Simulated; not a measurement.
## Ti: a jump of Ge

Method: DFT PBEsol, scalar-relativistic, plane waves, PAW. Run with 420 eV cutoff, 4×4×4 k-mesh, shifted by half a step, Gaussian smearing of 0.10 eV, no spin polarisation.

Host crystal, relaxed:

```cif
data_structure
_symmetry_space_group_name_H-M 'P 1'
_symmetry_Int_Tables_number 1
_cell_length_a 2.9004
_cell_length_b 2.9004
_cell_length_c 4.5910
_cell_angle_alpha 90.000
_cell_angle_beta 90.000
_cell_angle_gamma 120.000
_cell_volume 33.45
loop_
_atom_site_label
_atom_site_type_symbol
_atom_site_fract_x
_atom_site_fract_y
_atom_site_fract_z
_atom_site_occupancy
Ti1 Ti 0.33333 0.66667 0.25000 1
Ti2 Ti 0.66667 0.33333 0.75000 1
```

In a supercell of 18 host sites, Ge trades places with a neighbouring Ti vacancy, moving 3.05 Å between the relaxed ends. Climbing-image nudged elastic band at fixed cell with images 0 (start) to 6 (end), the path measured over all atoms, converged to 0.05 eV/Å; the order of the saddle wasn't checked, and the small cell leaves errors of about a tenth of an eV.

Supercell rows in host cell vectors: 2 1 -1; -1 -2 -1; -1 1 -1. Ge was set at (0.333, 0.667, 0.250) of the host cell.

At the relaxed start Ge has 4 Ti at 2.76 Å, 1 Ti at 2.77 Å, 2 Ti at 2.84 Å, 2 Ti at 2.86 Å, 2 Ti at 2.92 Å.

(1) How high is the barrier, and where does the atom pass?

Results:

(1) 1.58 eV at image 3, where Ge has 4 Ti at 2.59 Å, 4 Ti at 3.18 Å.

Cost: 1 run of about 78 core-minutes, on Arm Neoverse V1 (shared hosts).